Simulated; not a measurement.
# AlGaP2: where the heat goes in a short trajectory

These are results of an electronic-structure code, DFT PBE, scalar-relativistic, plane waves, PAW, not measurements. Settings: plane waves to 420 eV, k-mesh 2×2×2 (shifted by 0.5, 0.5, 0.5 steps), Fermi–Dirac smearing 0.1 eV. The mesh is coarse. No spin polarisation.

16 atoms start on the lattice sites below (V = 339.1 Å³, 1.04 times the source cell's; static pressure -1.26 GPa, largest force component 0.08 eV/Å) with velocities drawn for 1200 K; Langevin thermostat aiming at the same temperature, at which the real crystal may have melted, fixed cell, 54 steps of 3 fs.

```yaml
crystal:
  lattice:
    - [3.91636, -3.91636, -5.52740]
    - [3.91636, 3.91636, 5.52740]
    - [-3.91636, -3.91636, 5.52740]
  atoms:
    - { symbol: Al, position: [0.50000, 0.50000, 0.50000] }
    - { symbol: Al, position: [0.00000, 0.50000, 0.00000] }
    - { symbol: Al, position: [0.00000, 0.00000, 0.50000] }
    - { symbol: Al, position: [0.50000, 0.00000, 0.00000] }
    - { symbol: Ga, position: [0.50000, 0.00000, 0.50000] }
    - { symbol: Ga, position: [0.00000, 0.00000, 0.00000] }
    - { symbol: Ga, position: [0.00000, 0.50000, 0.50000] }
    - { symbol: Ga, position: [0.50000, 0.50000, 0.00000] }
    - { symbol: P, position: [0.25000, 0.12520, 0.37520] }
    - { symbol: P, position: [0.75000, 0.12520, 0.87520] }
    - { symbol: P, position: [0.75000, 0.62520, 0.37520] }
    - { symbol: P, position: [0.25000, 0.62520, 0.87520] }
    - { symbol: P, position: [0.75000, 0.62480, 0.87480] }
    - { symbol: P, position: [0.25000, 0.62480, 0.37480] }
    - { symbol: P, position: [0.25000, 0.12480, 0.87480] }
    - { symbol: P, position: [0.75000, 0.12480, 0.37480] }
```

```
t (fs) T (K) kinetic energy (meV/atom) potential energy over the first frame (meV/atom) P with the kinetic part (GPa)
   0.0   1125                      145.4                                               0.0                          -0.52
   9.0    877                      113.3                                              27.4                          -0.31
  18.0    769                       99.3                                              74.4                           0.11
  27.0    620                       80.1                                              92.1                          -0.01
  36.0    939                      121.4                                              94.0                          -0.03
  45.0   1337                      172.9                                              97.5                           0.17
  54.0   1440                      186.1                                             129.0                           0.52
  63.0    895                      115.7                                             166.9                           0.51
  72.0    952                      123.0                                             180.5                           0.52
  81.0   1024                      132.3                                             166.1                           0.32
  90.0   1344                      173.7                                             125.7                           0.04
  99.0   1272                      164.4                                             123.5                           0.17
 108.0   1170                      151.2                                             151.6                           0.77
 117.0   1333                      172.3                                             164.2                           0.97
 126.0   1182                      152.8                                             139.3                           0.24
 135.0   1593                      206.0                                             104.3                          -0.03
 144.0   1207                      156.0                                             114.0                          -0.24
 153.0   1021                      132.0                                             159.3                           0.22
 162.0    928                      119.9                                             182.2                           0.28
```

T counts 3N degrees of freedom. Means over every step of the second half, not only the rows shown: T = 1236 K, kinetic energy 159.7 meV/atom, potential energy 140.5 meV/atom, P = 0.28 GPa.

**Question.** Does the potential energy follow equipartition for harmonic vibrations?

**Answer.** In a harmonic crystal each vibration holds as much potential as kinetic energy on average; T is counted on all 3N degrees of freedom here, and the thermostat also drives the centre of mass, which has no potential energy, so the share is (N − 1)/N of the kinetic energy, 149.7 meV/atom. The run has 140.5, a ratio of 0.94. That is near one, as for a crystal vibrating about its sites. So short a run gives a rough mean.

**Question.** Split the rise of pressure into the kinetic part and the rest. Can a thermal Grüneisen parameter be estimated?

**Answer.** The program counts the kinetic part as N k_B T/V = 0.80 GPa. The pressure lies 1.53 GPa over the static one in all, so the forces add 0.73 GPa. For a harmonic mode with ω ∝ V^(−γ) and an amplitude that scales with the cell, the forces add (2γ − 2/3)U/V, which needs no equipartition; when U equals the kinetic energy K, this and the kinetic part 2K/(3V) sum to the Mie–Grüneisen γE_th/V. With U = N × 140.5 meV, γ = 1/3 + V ΔP_forces/(2U) = 0.68, for harmonic vibrations a mean over the modes weighted by their potential energy, for uniform scaling of the cell (in a layered or otherwise anisotropic crystal this differs from γ under hydrostatic pressure). Most solids fall between 1 and 3, and tetrahedral, framework and layered ones often lower; anharmonic motion and pressure swings in a cell of 16 atoms make this value uncertain by tenths or more.

Cost: 1 run of about 6.2 core-minutes (earlier runs that led there not counted), on Intel Xeon 6975P-C (Granite Rapids) (shared hosts).